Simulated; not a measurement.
# EuNiGe3 (I4mm): single point with PBE

Aim: the single point of EuNiGe3 with PBE.

All numbers are computed with an electronic-structure code; they aren't measurements. Logs are shortened: lines on timing, memory, paths and dates and some standing lists are left out, and cuts for length are marked.

## (1) The crystal as given

It takes space group I4mm (No. 107, tetragonal). The conventional cell has a = 4.332 Å, b = 4.332 Å, c = 9.813 Å, α = 90.00°, β = 90.00°, γ = 90.00°. Around Eu (site symmetry 4mm) lie 12 Ge at 3.17 to 3.30 Å and 5 Ni at 3.38 to 3.42 Å. Ge (site symmetry 4mm) is surrounded by 1 Ni at 2.33 Å. Ge (site symmetry 2mm) has 2 Ni at 2.37 Å and 2 Ge at 2.70 Å as nearest neighbours. Around Ni (site symmetry 4mm) lie 5 Ge at 2.33 to 2.37 Å.

The cell is a database's computed one.

## (2) Single point, PBE, collinear spin, ferromagnetic start

Input file input.yaml:

```yaml
crystal:
  lattice:
    - [-2.16576158, 2.16576158, 4.90647987]
    - [2.16576158, -2.16576158, 4.90647987]
    - [2.16576158, 2.16576158, -4.90647987]
  atoms:
    - { symbol: Eu, position: [0.00163299, 0.00163299, 0.0], spin: 7.0 }
    - { symbol: Ge, position: [0.58318451, 0.58318451, 0.0] }
    - { symbol: Ge, position: [0.74737291, 0.24737291, 0.5] }
    - { symbol: Ge, position: [0.24737291, 0.74737291, 0.5] }
    - { symbol: Ni, position: [0.34593768, 0.34593768, 0.0], spin: 1.0 }
hamiltonian:
  xc: pbe
  pseudopotentials: { kind: paw }
magnetization:
  spin_polarized: true
kpoints:
  mp_grid: { grid: [4, 4, 4] }
scf:
  occupations: { method: fermi_dirac, width: 0.05 }
output:
  forces: true
  stress: true
  eigenvalues: true
  write_density: true
  write_potential: true
  elf: true
  volumetric_format: npy
```

Potentials or basis: built-in PAW.

Started as:

```
$ dft run input.yaml --threads 2 --pin off --max-ram 5120MiB --backend cpu --events-out ev --progress --plain --runs-dir out
```

Standard output:

```text
Warning: RAYON_NUM_THREADS=2 ignored (pool sized by the plan → 2); use --threads N
Engine: dft, aarch64-unknown-linux-gnu
Pseudopotentials: kind: paw
Pseudopotential: Eu, paw, valence charge 17, recommended cutoff 420 eV (normal), Eu.paw
Pseudopotential: Ge, paw, valence charge 14, recommended cutoff 420 eV (normal), Ge.paw
Pseudopotential: Ni, paw, valence charge 18, recommended cutoff 420 eV (normal), Ni.paw
Functional definition: PBE
  parameter kappa = 0.804
  parameter beta = 0.06672455060314922
  exchange = pbe_x(kappa = kappa, mu = beta*pi^2/3)
  correlation = pbe_c(beta = beta)
Crystal: 5 atoms, lattice volume = 92.056 Å³
Basis set: ecut = 420 eV, 1761 PW (Γ), exchange–correlation on 80×80×80 points (8 copies of the dense FFT grid, shifted against one another)
Bands: 51, of which v1, the nominal top of the filled ones, is band 39 counted from 1 (38 counted from 0)
Symmetry: 8 space group operations
Space group: I4mm (ITA 107), of the structure as read, at distance tolerance 4.5e-5 Å
Magnetic group: BNS 107.227 (UNI 887), of the structure as read, at distance tolerance 4.5e-5 Å
k-points: 13 of 64 (time reversal used)
Non-local potential: Eu, projectors of the file, l = 0: 3, l = 1: 2, l = 2: 2, l = 3: 3
Non-local potential: Ge, projectors of the file, l = 0: 2, l = 1: 2, l = 2: 3, l = 3: 1
Non-local potential: Ni, projectors of the file, l = 0: 3, l = 1: 2, l = 2: 3, l = 3: 1
PAW form: soft (Blöchl's): semilocal exchange-correlation on the pseudo side does not see the compensation charge
PAW one-centre angular grid: Eu, 590 points (default); XC on 64 Gauss nodes
PAW one-centre angular grid: Ge, 590 points (default); XC on 64 Gauss nodes
PAW one-centre angular grid: Ni, 590 points (default); XC on 64 Gauss nodes
Initial density: superposition of atomic densities (chi_scale 0.1, normalization cell)
Starting moments: Σ|m| = 8 μB on 2 of 5 sites
Initial wavefunctions: pseudopotential atomic-orbital guess
Functional: x = pbe(κ = 0.804, μ = 0.2195149727645171), c = pbe(β = 0.06672455060314922)
iter 1 solved again at ethr=1.24e-3 eV; its pass at ethr=3.10e-3 eV (dr2=9.58e-1 eV) is discarded
SCF iter   1: F=—  HF=-27491.686514 eV  |F-HF|=—  |Δ(HF+E_count)|=         —  Δρ=5.02e-2 (↑5.02e-2 ↓4.81e-2)  dr2=9.71e-1  dr2_m=1.86e0  M=6.690 μB ∫|m|=6.889 μB  β_m=0.30  ethr=1.24e-3  ⟨swp⟩=1.2  Hψ=6116  notcnv=0
Mixer restart at iter 1: flushing history
preconditioner: auto → Kerker (q_TF=auto, 2.648 Å⁻¹)  [metal: Δε(μ)=0.050 eV  Ē_g=17.617 eV  σ=0.050 eV  W_gap=0.23  n_scr=32 (ndim 8)  ℏωp=31.7 eV  f_vac=0.000  D(μ)=4.08/eV (n_scr^D=32)]
spin=Collinear: Kerker preconditioning applied to the charge; magnetization (m = ρ↑ − ρ↓) channel mixes plain (no charge-response kernel on spin).
SCF iter   2: F=—  HF=-27492.309807 eV  |F-HF|=—  |Δ(HF+E_count)|=   6.23e-1  Δρ=4.39e-2 (↑2.82e-2 ↓4.39e-2)  dr2=1.24e0  dr2_m=9.61e-1  M=6.695 μB ∫|m|=6.875 μB  β_m=0.65  ethr=1.24e-3  ⟨swp⟩=2.5  Hψ=1776  notcnv=0
SCF iter   3: F=—  HF=-27494.047857 eV  |F-HF|=—  |Δ(HF+E_count)|=    1.74e0  Δρ=2.64e-2 (↑2.64e-2 ↓1.03e-2)  dr2=5.15e-1  dr2_m=9.64e-2  M=6.767 μB ∫|m|=6.910 μB  β_m=0.64  ethr=1.24e-3  ⟨swp⟩=3.2  Hψ=3029  notcnv=0  defer=23
SCF iter   4: F=—  HF=-27493.964648 eV  |F-HF|=—  |Δ(HF+E_count)|=   8.32e-2  Δρ=1.24e-2 (↑1.24e-2 ↓1.12e-2)  dr2=5.74e-1  dr2_m=8.47e-3  M=6.815 μB ∫|m|=6.932 μB  β_m=0.63  ethr=6.69e-4  ⟨swp⟩=2.9  Hψ=2890  notcnv=0  defer=83
SCF iter   5: F=—  HF=-27493.946327 eV  |F-HF|=—  |Δ(HF+E_count)|=   1.83e-2  Δρ=2.44e-3 (↑2.44e-3 ↓2.33e-3)  dr2=2.28e-2  dr2_m=3.04e-4  M=6.840 μB ∫|m|=6.956 μB  β_m=0.64  ethr=6.69e-4  ⟨swp⟩=2.9  Hψ=1967  notcnv=0  defer=83
SCF iter   6: F=—  HF=-27493.959629 eV  |F-HF|=—  |Δ(HF+E_count)|=   1.33e-2  Δρ=5.71e-3 (↑5.71e-3 ↓4.28e-3)  dr2=6.35e-2  dr2_m=1.48e-3  M=6.855 μB ∫|m|=6.985 μB  β_m=0.64  ethr=2.96e-5  ⟨swp⟩=2.7  Hψ=2393  notcnv=0  defer=84
SCF iter   7: F=—  HF=-27493.975994 eV  |F-HF|=—  |Δ(HF+E_count)|=   1.64e-2  Δρ=1.68e-3 (↑1.68e-3 ↓1.26e-3)  dr2=8.42e-3  dr2_m=1.15e-4  M=6.858 μB ∫|m|=6.993 μB  β_m=0.60  ethr=2.96e-5  ⟨swp⟩=2.6  Hψ=2581  notcnv=0  defer=85
SCF iter   8: F=—  HF=-27493.976100 eV  |F-HF|=—  |Δ(HF+E_count)|=   1.06e-4  Δρ=7.36e-4 (↑7.36e-4 ↓5.51e-4)  dr2=2.06e-3  dr2_m=3.72e-5  M=6.860 μB ∫|m|=6.997 μB  β_m=0.77  ethr=1.09e-5  ⟨swp⟩=2.0  Hψ=2530  notcnv=0  defer=85
SCF iter   9: F=—  HF=-27493.976192 eV  |F-HF|=—  |Δ(HF+E_count)|=   9.24e-5  Δρ=4.69e-4 (↑3.79e-4 ↓4.69e-4)  dr2=6.33e-4  dr2_m=3.79e-6  M=6.860 μB ∫|m|=6.997 μB  β_m=0.89  ethr=2.68e-6  ⟨swp⟩=2.0  Hψ=2293  notcnv=0  defer=85
SCF iter  10: F=—  HF=-27493.976115 eV  |F-HF|=—  |Δ(HF+E_count)|=   7.77e-5  Δρ=2.15e-4 (↑2.15e-4 ↓1.06e-4)  dr2=4.61e-5  dr2_m=7.50e-6  M=6.859 μB ∫|m|=6.995 μB  β_m=0.94  ethr=8.22e-7  ⟨swp⟩=2.0  Hψ=2200  notcnv=0  defer=87
SCF iter  11: F=—  HF=-27493.974317 eV  |F-HF|=—  |Δ(HF+E_count)|=   1.80e-3  Δρ=7.95e-5 (↑7.95e-5 ↓6.03e-5)  dr2=1.64e-5  dr2_m=3.02e-7  M=6.859 μB ∫|m|=6.994 μB  β_m=0.97  ethr=5.99e-8  ⟨swp⟩=2.0  Hψ=2284  notcnv=0  defer=87
SCF iter  12: F=—  HF=-27493.974317 eV  |F-HF|=—  |Δ(HF+E_count)|=   5.96e-7  Δρ=1.04e-5 (↑1.01e-5 ↓1.04e-5)  dr2=5.43e-7  dr2_m=3.16e-9  M=6.859 μB ∫|m|=6.994 μB  β_m=0.94  ethr=2.13e-8  ⟨swp⟩=2.0  Hψ=1568  notcnv=0  defer=87
SCF iter  13: F=—  HF=-27493.974317 eV  |F-HF|=—  |Δ(HF+E_count)|=   2.83e-8  Δρ=1.10e-5 (↑1.10e-5 ↓1.05e-5)  dr2=3.65e-7  dr2_m=1.62e-9  M=6.859 μB ∫|m|=6.994 μB  β_m=0.76  ethr=7.05e-10  ⟨swp⟩=2.1  Hψ=2159  notcnv=0  defer=87
SCF iter  14: F=—  HF=-27493.974317 eV  |F-HF|=—  |Δ(HF+E_count)|=   1.49e-7  Δρ=4.28e-6 (↑4.28e-6 ↓2.56e-6)  dr2=3.76e-8  dr2_m=2.81e-9  M=6.859 μB ∫|m|=6.994 μB  β_m=0.81  ethr=4.74e-10  ⟨swp⟩=2.0  Hψ=2062  notcnv=0  defer=87
SCF iter  15: F=-27493.974317 eV  HF=-27493.974317 eV  |F-HF|=9.29e-9  |Δ(HF+E_count)|=   4.56e-9  Δρ=2.00e-6 (↑2.00e-6 ↓1.10e-6)  dr2=8.79e-9  dr2_m=3.53e-10  M=6.859 μB ∫|m|=6.994 μB  ethr=4.88e-11  ⟨swp⟩=13.1  Hψ=9721  notcnv=0
SCF 1 converged in 15 iterations: F = -27493.974317 eV  dr2 = 8.79e-9
SCF converged after 15 iterations
Magnetization: 6.8588 μB (41.9294 up, 35.0706 down)
Absolute magnetization: 7.0006 μB (∫|ρ↑−ρ↓|, with the PAW one-centre terms)
Spin contamination: 0.0648 ħ² per cell (⟨S²⟩ above its minimum at these occupations)
Per-site moments (μB) at R_I (Å): [(6.709772905755782, 1.305838797757742), (-0.0021994222363063832, 0.9603386063834578), (-0.008918069316392253, 0.9784185668974809), (-0.008918069316392338, 0.9784185668974809), (-0.0007987734247098136, 0.9603386063834578)]
Free energy (F): -27493.974317 eV
Harris-Foulkes:  -27493.974317 eV  (|F-HF|=9.29e-9)
Internal energy: -27493.961055 eV  (E = F + TS)
E sigma→0 (E₀):  -27493.967686 eV
Entropy (-TS):   -0.013262 eV (-2.652 meV/atom)
Fermi energy:    13.499252 eV
--- Per-component energies (eV) ---
  E_band       = -589.015339
  E_kinetic    = 976.631014
  E_local      = -12573.023759  (includes V_loc(G=0)·N_el)
  E_nonlocal   = 2354.832091
  E_hartree    = 5421.971454
  E_xc         = -493.941145
  E_vxc        = -512.948473  (∫ρ·V_xc dr)
  E_paw        = -14072.160469  (= ΣΔE_a)
  E_vpaw       = -1678.453895  (= ΣTr[D̂ρ^β])
  E_aug_tail   = 0.001451  (compensation charges beyond the density's cutoff)
  E_ewald      = -9108.271691
  E_smearing   = -0.013262  (= −TS)
  E_closure    = -0.000000  (closes the sum)
  Σ components = -27493.974317   (vs F -27493.974317, Δ=0.00e0)
--- Forces (eV/Å), atoms counted from 1 ---
  atom   1  Eu    -0.00000000     0.00000000    -0.01773241
  atom   2  Ge     0.00000000     0.00000000    -0.07199739
  atom   3  Ge     0.00000000    -0.00000000     0.04760612
  atom   4  Ge    -0.00000000    -0.00000000     0.04760612
  atom   5  Ni     0.00000000     0.00000000    -0.00548496
  max |Σ_I F_I| component: 2.51e-6 eV/Å
--- Stress (GPa, compression-positive) ---
        1.312081       0.000000      -0.000000
        0.000000       1.312081       0.000000
        0.000000       0.000000       1.537599
  P = ⅓ Tr σ = 1.3873 GPa (13.873 kbar)
--- Band table (eV; the first three rows and the last of 26) ---
  k-point 0 ↑: bands = ["-90.0446", "-50.4815", "-50.4815", "-50.3924", "-27.7740", "-11.2677", "-11.2601", "-11.2408", "-11.2408", "-11.2102", "-11.1583", "-11.1511", "-11.1318", "-11.1286", "-11.1286", "-11.1174", "-11.0771", "-11.0685", "-11.0579", "-11.0579", "-6.5999", "-6.5148", "-6.5148", "1.1057", "6.3399", "7.0148", "9.1718", "9.1718", "9.4129", "10.8138", "11.1916", "11.2289", "11.8151", "11.8151", "12.7699", "12.7699", "13.1367", "13.1367", "13.1439", "13.1761", "13.2053", "13.4846", "14.0083", "14.0083", "14.4958", "16.3793", "17.2884", "17.8662", "17.8662", "18.2573", "18.5563"]
  k-point 1 ↑: bands = ["-90.0446", "-50.4815", "-50.4815", "-50.3924", "-27.7711", "-11.2633", "-11.2413", "-11.2293", "-11.2263", "-11.2261", "-11.1666", "-11.1561", "-11.1437", "-11.1361", "-11.1235", "-11.1063", "-11.0840", "-11.0740", "-11.0630", "-11.0574", "-6.5894", "-6.5726", "-6.5644", "2.0908", "5.3658", "6.0355", "8.4378", "9.9223", "9.9445", "10.6177", "11.0750", "11.3294", "11.4864", "11.5363", "11.9349", "13.0326", "13.1072", "13.1149", "13.1345", "13.1483", "13.1872", "13.1950", "14.2742", "14.5982", "15.6744", "16.7130", "17.2445", "17.6969", "17.8944", "18.3890", "18.9267"]
  k-point 2 ↑: bands = ["-90.0446", "-50.4816", "-50.4816", "-50.3923", "-27.7682", "-11.2520", "-11.2512", "-11.2360", "-11.2232", "-11.1995", "-11.1995", "-11.1735", "-11.1229", "-11.1208", "-11.1183", "-11.1049", "-11.0913", "-11.0683", "-11.0677", "-11.0652", "-6.6225", "-6.6144", "-6.5749", "4.0988", "4.5231", "4.6540", "7.7713", "8.9203", "10.1807", "10.6946", "10.8588", "11.0555", "11.1209", "11.6147", "11.6572", "13.0894", "13.1071", "13.1172", "13.1363", "13.1520", "13.1526", "13.1857", "15.2683", "15.7436", "17.0864", "17.2900", "17.4956", "17.6934", "18.7628", "19.0363", "19.2322"]
  k-point 12 ↓: bands = ["-90.0367", "-50.4653", "-50.4653", "-50.4029", "-24.7487", "-11.2693", "-11.2624", "-11.2440", "-11.2440", "-11.2111", "-11.1598", "-11.1551", "-11.1345", "-11.1310", "-11.1310", "-11.1168", "-11.0775", "-11.0687", "-11.0571", "-11.0571", "-4.4737", "-4.2754", "-4.2754", "1.8968", "4.7248", "6.7775", "9.5352", "9.5352", "10.1311", "11.2092", "11.2443", "11.2443", "11.5727", "13.0474", "14.6638", "14.9704", "14.9704", "15.3485", "15.8318", "16.4294", "16.4294", "16.5256", "17.1774", "17.2876", "17.2876", "17.4553", "17.7846", "17.9348", "17.9348", "18.2915", "18.9360"]
```

It took 17 s on 2 threads of Arm Neoverse V1, shared host; peak memory 0.49 GiB.

Results:

- Free energy: -27493.9743 eV
- Pressure: 1.4 GPa
- Largest force: 0.072 eV/Å
- Band gap on the k mesh: none (metal or under the smearing width)
- Net moment: 6.86 μB per cell
- Absolute moment: 7.00 μB per cell
- Site moments: Eu +6.71; Ge -0.00, -0.01; Ni -0.00 μB

Forces in eV/Å, atoms in the order of the input:
```
Eu   0.000  0.000 -0.018
Ge   0.000  0.000 -0.072
Ge   0.000  0.000  0.048
Ge   0.000  0.000  0.048
Ni   0.000  0.000 -0.005
```

Caveat: the k mesh is coarse (spacing up to 0.51 Å⁻¹), so the values aren't converged; spin-orbit coupling is left out, which moves the levels of the heavy elements; without U or exact exchange the f levels are misplaced, which can close gaps and shift moments and volumes. The state reached can hang on the start; a lower one may exist.
